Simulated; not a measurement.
**Calculated gradients around a point defect for ZnS with indium replacing Zn**

Defect: indium replacing Zn, cell charge +1, 32 atoms; a supercell of ZnS (wurtzite type, P6_3mc) built from an entry of the Crystallography Open Database (COD), with the ions relaxed around the defect (PBE).

Space group P3m1 (No. 156); a = 7.6220, c = 12.4680 Å, γ = 120.00°.

| site | Wyckoff | site symmetry | x | y | z |
| --- | --- | --- | --- | --- | --- |
| In | 1a | 3m. | 0.0000 | 0.0000 | 0.0031 |
| Zn2 | 1a | 3m. | 0.0000 | 0.0000 | 0.5015 |
| Zn3 | 3d | .m. | 0.9941 | 0.4971 | 0.0063 |
| Zn4 | 3d | .m. | 0.9988 | 0.4994 | 0.5018 |
| Zn9 | 3d | .m. | 0.1706 | 0.8294 | 0.2566 |
| Zn10 | 3d | .m. | 0.1676 | 0.8324 | 0.7448 |
| Zn15 | 1c | 3m. | 0.6667 | 0.3333 | 0.2553 |
| Zn16 | 1c | 3m. | 0.6667 | 0.3333 | 0.7511 |
| S17 | 1a | 3m. | 0.0000 | 0.0000 | 0.2002 |
| S18 | 1a | 3m. | 0.0000 | 0.0000 | 0.6899 |
| S19 | 3d | .m. | 0.9991 | 0.4995 | 0.1909 |
| S20 | 3d | .m. | 0.9980 | 0.4990 | 0.6890 |
| S25 | 3d | .m. | 0.1670 | 0.8330 | 0.4416 |
| S26 | 3d | .m. | 0.1749 | 0.8251 | 0.9353 |
| S31 | 1c | 3m. | 0.6667 | 0.3333 | 0.4404 |
| S32 | 1c | 3m. | 0.6667 | 0.3333 | 0.9393 |

One atom of each set is listed.

The numbers come from a DFT calculation (PBE, plane waves and PAW, scalar-relativistic, 420 eV cutoff, Γ-centred 3×3×2 k-points, Fermi–Dirac smearing 0.01 eV, cell charge +1).

V_zz is the principal component of the electric field gradient with the largest magnitude, η = (V_xx − V_yy)/V_zz and C_Q = eQV_zz/h.

Moments used: Q(115In) = 772.0 mb; Q(33S) = -69.40 mb; Q(67Zn) = 122.0 mb.

The last gradient column comes from a run on the pure host: its own cell of 4 atoms at the same lattice, PBE, 10×10×6 k-points, ions relaxed with PBE. Small differences can come from the two k-meshes.

Problem. What gradients do the nuclei at and around the defect feel?

Solution. The run is not spin-polarised.

| site | atoms alike | distance (Å) | V_zz (10²¹ V/m²) | η | C_Q (MHz) | V_zz (η) in the pure host |
| --- | --- | --- | --- | --- | --- | --- |
| In | 1 | 0.00 | -0.62 | 0.00 | -11.5 | Zn 0.022 (0.00) |
| S17 | 1 | 2.46 | 5.11 | 0.00 | -8.58 | 0.19 (0.00) |
| S26 | 3 | 2.46 | 4.12 | 0.11 | -6.91 | 0.19 (0.00) |
| Zn3 | 3 | 3.81 | 2.10 | 0.70 | 6.19 | 0.022 (0.00) |
| Zn9 | 3 | 3.88 | 1.90 | 0.58 | 5.62 | 0.022 (0.00) |
| S18 | 1 | 3.91 | -0.39 | 0.00 | 0.649 | 0.19 (0.00) |
| Zn10 | 3 | 3.91 | 2.77 | 0.21 | 8.16 | 0.022 (0.00) |
| S32 | 1 | 4.47 | -0.30 | 0.00 | 0.499 | 0.19 (0.00) |
| S19 | 3 | 4.47 | 1.06 | 0.17 | -1.78 | 0.19 (0.00) |
| S31 | 1 | 7.01 | 0.44 | 0.00 | -0.739 | 0.19 (0.00) |
| Zn4 | 3 | 7.29 | 0.36 | 0.80 | 1.07 | 0.022 (0.00) |

The nearest sites are listed, then the nearest (where missing) and the farthest of each element: 11 of 16 sites, with |V_zz| up to 1.04 on the others.

Against the pure host, among the host's own atoms, the gradient tensor moves most on S17 at 2.46 Å, by 4.92 along its most changed direction (V_zz from 0.19 to 5.11); on Zn4, the farthest listed (7.29 Å), it moves by 0.34. On S26 the largest value lies along another axis than in the host, so the two V_zz can't be compared directly. On S18 and S32 the defect's part outweighs the host's, and V_zz turns sign along the same axis.

The impurity has 4 S at 2.46 Å.

The defect repeats with the cell of 32 atoms, so it feels its images. Zn3, S32, S19, S31 and Zn4 lie about as near to a second image as to the first, so V_zz and η there (zeros too) aren't those beside a lone defect. The relaxation keeps the site symmetry 3m of the start, so the impurity can move only along its axis; a start off the site could end lower. A uniform background compensates the cell's charge. Without spin–orbit coupling (the program notes it for In) the gradients can shift by some per cent, and by up to a factor of two, as the program warns.

The relaxation (5 steps) took 14 min of wall time (14 min of CPU time) and 1.4 GiB at its peak, on 1 thread of Arm Neoverse N1 (aarch64; 8 cores open to the job, memory cap 3.0 GiB, no GPU), a shared host with a load of 0.9 a core.
